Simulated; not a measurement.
Varying the input for CdSe

All trials start from this input:

```yaml
crystal:
  lattice:
    - [0.0, 2.873958, 2.873958]
    - [2.873958, 0.0, 2.873958]
    - [2.873958, 2.873958, 0.0]
  atoms:
    - { symbol: Cd, position: [0.0, 0.0, 0.0] }
    - { symbol: Se, position: [0.5, 0.5, 0.5] }
basis:
  ecutwfc: 420
kpoints:
  mp_grid: { grid: [4, 4, 4] }
hamiltonian:
  xc: pbe
scf:
  occupations: { method: gaussian, width: 0.1 }
output:
  forces: true
  stress: true
  eigenvalues: true
```

Command:

```bash
dft run input.yaml --threads 1 --pin off --max-ram 1331MiB --backend cpu --events-out ev --progress --plain --runs-dir out
```

The run converges in 6 SCF iterations on 8 irreducible k-points: pressure 0.04 GPa, no gap.

Settings here are deliberately varied, not converged. Each trial's input is given as a difference from the reference's; energies are extrapolated to zero smearing where there is one, and pressure is positive in compression. Charged cells sit in a uniform background, and their pressures hang on that convention.

Question: Trial 1:

```diff
 basis:
+  ecutrho_ratio: 6
 scf:
-  occupations: { method: gaussian, width: 0.1 }
+  occupations: { method: methfessel_paxton, width: 0.17 }
+  n_extra_bands: 2
+  mixing: { algorithm: broyden }
+  initial_density: { chi_scale: 0, normalization: atom }
+  max_iter: 80
```

How does this run end?

Answer: The run converges in 8 SCF iterations on 8 irreducible k-points: energy 0.04 meV per atom below the reference, pressure 0.00 GPa, no gap.

Question: Trial 2:

```diff
+total_charge: -2
-basis:
-  ecutwfc: 420
+basis: {}
 kpoints:
-  mp_grid: { grid: [4, 4, 4] }
+  mp_grid: { kspacing: 1.2 }
 hamiltonian:
+  pseudopotentials: { kind: nc }
 output:
-  forces: true
+  forces: false
+magnetization:
+  spin_polarized: true
```

How does this run end?

Answer: The run converges in 10 SCF iterations on 3 irreducible k-points: at 1170 eV, the cutoff that these potentials take when none is typed, pressure 15.02 GPa (with the neutralising background of the charged cell), gap on the sampled k-points 2.33 eV (the reference is a metal, so it comes from the sampling or the changed settings), cell moment 0.00 μB. It warns that no starting moments were given; that the state wasn't tested for a lower one.

Question: Trial 3 (volume scaled):

```diff
 crystal:
   lattice:
-    - [0.0, 2.873958, 2.873958]
-    - [2.873958, 0.0, 2.873958]
-    - [2.873958, 2.873958, 0.0]
+    - [0.0, 3.0022627706, 3.0022627706]
+    - [3.0022627706, 0.0, 3.0022627706]
+    - [3.0022627706, 3.0022627706, 0.0]
+total_charge: -1
 basis:
-  ecutwfc: 420
+  ecutwfc: "19 Ry"
 kpoints:
-  mp_grid: { grid: [4, 4, 4] }
+  mp_grid: { kspacing: 0.57 }
+  band_path: { path: [[0, 0, 0], [0.5, 0, 0], [0.5, 0.5, 0.5]], npoints: 4 }
 hamiltonian:
+  dispersion: d4
 scf:
+  n_extra_bands: 1
```

How does this run end?

Answer: The run converges in 8 SCF iterations on 8 irreducible k-points: pressure -1.43 GPa (with the neutralising background of the charged cell), no gap. It warns that the cutoff lies under the recommended one, 420 eV for these potentials.

Question: Trial 4:

```diff
 kpoints:
-  mp_grid: { grid: [4, 4, 4] }
+  mp_grid: { grid: [4, 2, 1], shift: [0.25, 0.25, 0.25] }
 hamiltonian:
+  hubbard: { sites: [{ species: Cd, l: d, u_eff: 3.2 }], projectors: atomic }
```

How does this run end?

Answer: The run converges in 7 SCF iterations on 8 irreducible k-points: pressure -1.92 GPa, gap on the sampled k-points 2.16 eV (the reference is a metal, so it comes from the sampling or the changed settings). It warns that the mesh lowers the symmetry. Under a U the state reached may not be the lowest.

Question: Trial 5 (atoms moved):

```diff
 crystal:
   atoms:
-    - { symbol: Cd, position: [0.0, 0.0, 0.0] }
-    - { symbol: Se, position: [0.5, 0.5, 0.5] }
+    - { symbol: Cd, position: [0.0015173496, 0.0175973459, -0.0061433118] }
+    - { symbol: Se, position: [0.4971435877, 0.4938224798, 0.5052437398] }
 basis:
-  ecutwfc: 420
+  ecutwfc: "16 Ry"
+  ecutrho_ratio: 10
 kpoints:
-  mp_grid: { grid: [4, 4, 4] }
+  mp_grid: { grid: [2, 2, 2] }
 hamiltonian:
+  hubbard:
+    sites: [{ species: Cd, l: d, u: 5.1, j: 0.31 }]
+    projectors: ortho-atomic
 scf:
+  mixing: { algorithm: msr1, q_tf: 0.54 }
+  initial_density: { chi_scale: 0, normalization: atom }
+  max_iter: 95
 output:
+  dos: { method: smearing }
+  efg: {}
```

How does this run end?

Answer: The run converges in 19 SCF iterations on 8 irreducible k-points: pressure 8.79 GPa (unreliable at so low a cutoff), largest force 0.060 eV/Å (unreliable too), no gap. It warns that the cutoff lies under the recommended one, 420 eV for these potentials; that the count of filled bands differs between k-points; that field gradients leave spin–orbit coupling out.

Question: Trial 6:

```diff
 kpoints:
+  band_path: { path: [[0, 0, 0], [0.5, 0, 0], [0.5, 0.5, 0.5]], npoints: 8 }
 hamiltonian:
+  hubbard: { sites: [{ species: Cd, l: d, u_eff: 5.9 }] }
```

What happens?

Answer: The run converges in 9 SCF iterations on 8 irreducible k-points: pressure 0.48 GPa, no gap. It warns that the count of filled bands differs between k-points.

Question: Trial 7:

```diff
 kpoints:
-  mp_grid: { grid: [4, 4, 4] }
+  mp_grid: { grid: [1, 1, 1] }
 hamiltonian:
-  xc: pbe
+  xc: blyp
 scf:
-  occupations: { method: gaussian, width: 0.1 }
+  occupations: { method: methfessel_paxton, width: 0.069 }
+  n_extra_bands: 30
+  mixing: { algorithm: msr1 }
+  initial_density: { chi_scale: 0, normalization: atom }
+  max_iter: 65
 output:
+  dos: { method: smearing }
```

How does this run end?

Answer: The run converges in 12 SCF iterations on 1 irreducible k-point: pressure 34.73 GPa.

Question: Trial 8:

```diff
 kpoints:
-  mp_grid: { grid: [4, 4, 4] }
+  mp_grid: { kspacing: 0.47 }
+relax:
+  adjacent_minimum: "off"
+  f_tol: 0.004
+  max_steps: 30
```

What does the program give?

Answer: The relaxation ends after 1 step and 6 SCF iterations, 0.00 meV per atom in free energy under its start, at 23.74 Å³/atom: energy 18.7 meV per atom below the reference, pressure -0.13 GPa. It warns that the SCF threshold is loose for the stress.

Question: Trial 9 (origin moved):

```diff
 crystal:
   atoms:
-    - { symbol: Cd, position: [0.0, 0.0, 0.0] }
-    - { symbol: Se, position: [0.5, 0.5, 0.5] }
+    - { symbol: Cd, position: [0.243, 0.622, 0.385] }
+    - { symbol: Se, position: [0.743, 1.122, 0.885] }
+total_charge: -0.5
 hamiltonian:
-  xc: pbe
+  xc: rpbe
 scf:
-  occupations: { method: gaussian, width: 0.1 }
+  occupations: { method: tetrahedron_uncorrected }
```

How does this run end?

Answer: The run converges in 9 SCF iterations on 8 irreducible k-points: pressure 6.36 GPa (with the neutralising background of the charged cell), no gap. It warns that the printed bands weren't solved further after the SCF.

Question: Trial 10 (one atom moved):

```diff
 crystal:
   atoms:
-    - { symbol: Se, position: [0.5, 0.5, 0.5] }
+    - { symbol: Se, position: [0.5347952197, 0.5347952197, 0.4652047803] }
 kpoints:
-  mp_grid: { grid: [4, 4, 4] }
+  mp_grid: { grid: [1, 1, 1] }
+  band_path: { path: [VBM, CBM], npoints: 5 }
```

What happens?

Answer: The run converges in 13 SCF iterations on 1 irreducible k-point: energy 4.47 eV per atom above the reference, pressure 30.02 GPa, largest force 1.794 eV/Å, no gap.

Question: Trial 11:

```diff
 crystal:
+  symmetry: { detect: true }
 kpoints:
-  mp_grid: { grid: [4, 4, 4] }
+  mp_grid: { grid: [1, 2, 1] }
+  band_path: { path: [[0, 0, 0], [0.5, 0, 0], [0.5, 0.5, 0.5]], npoints: 8 }
 hamiltonian:
+  dispersion: d3bjatm
 output:
+  populations: true
+magnetization:
+  spin_polarized: true
+  initial_magnetization: 1.0
```

What happens?

Answer: The run converges in 14 SCF iterations on 2 irreducible k-points: pressure 28.07 GPa, no gap, cell moment 1.00 μB. It warns that the mesh lowers the symmetry.

Question: Trial 12:

```diff
+total_charge: 0.1
 hamiltonian:
+  dispersion: d3bj
 scf:
-  occupations: { method: gaussian, width: 0.1 }
+  occupations: { method: gaussian }
```

What does the program give?

Answer: The run converges in 7 SCF iterations on 8 irreducible k-points: pressure -3.05 GPa (with the neutralising background of the charged cell), no gap.

Run times: 13 timed runs behind this (inputs of 2 atoms) took 2 to 20 s of wall time each (median 2.9 s), on one thread (processor not recorded). For example: BLYP single point, 2 s; PBE+D3(BJ) single point, 2.6 s; RPBE single point, 2.9 s; PBE single point (4 runs), 2.2 to 20 s each; PBE+D3(BJ)+ATM single point, 5.3 s; PBE+U single point (3 runs), 2.5 to 6.2 s each. The times give a sense of scale, and aren't a controlled comparison. The program was a development build.
